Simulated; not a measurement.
All numbers below come from DFT PBE, scalar-relativistic, plane waves, PAW. Settings: cutoff 420 eV, Γ-centred meshes spaced at most about 0.3 Å⁻¹ (2π included), Gaussian smearing. No spin polarisation.

Temperature and zero-point effects are left out.

Question: Order these relaxed structures of Al₃GaN₄ by energy, lowest first, with the energy over the lowest of them.
A.

Space group P4/mmm (No. 123). a = 2.914 Å, b = 2.914 Å, c = 8.261 Å, α = 90.00°, β = 90.00°, γ = 90.00°
```tsv
atom	site	symmetry	x	y	z
Al	2g	4mm	0.0000	0.0000	0.2542
Al	1d	4/mmm	0.5000	0.5000	0.5000
Ga	1c	4/mmm	0.5000	0.5000	0.0000
N	1a	4/mmm	0.0000	0.0000	0.0000
N	2h	4mm	0.5000	0.5000	0.2561
N	1b	4/mmm	0.0000	0.0000	0.5000
```

B.

Space group P-43m (No. 215). a = 4.439 Å, b = 4.439 Å, c = 4.439 Å, α = 90.00°, β = 90.00°, γ = 90.00°
| atom | site | symmetry | x | y | z |
| --- | --- | --- | --- | --- | --- |
| Al | 3c | -42.m | 0.5000 | 0.5000 | 0.0000 |
| Ga | 1a | -43m | 0.0000 | 0.0000 | 0.0000 |
| N | 4e | .3m | 0.7440 | 0.7440 | 0.2560 |

Answer: B (0 meV/atom), A (252 meV/atom). Counting N atoms around Al and Ga (those within 1.25 times the shortest such distance or 1.15 times the sum of covalent radii): B has Al 4, Ga 4; A has Al 6, Ga 6. Origin: A, invented; B, reached from a Materials Project cell. The lowest form computed isn't among them: it has Al and Ga ordered on wurtzite sites, space group Pm (No. 6), 10.9 Å³/atom, is reached from a Materials Project cell and lies 14 meV/atom below the best shown.

Cells relaxed within their symmetry can be saddle points. Some candidate types were left out of the draw beforehand, so a known form may be missing.
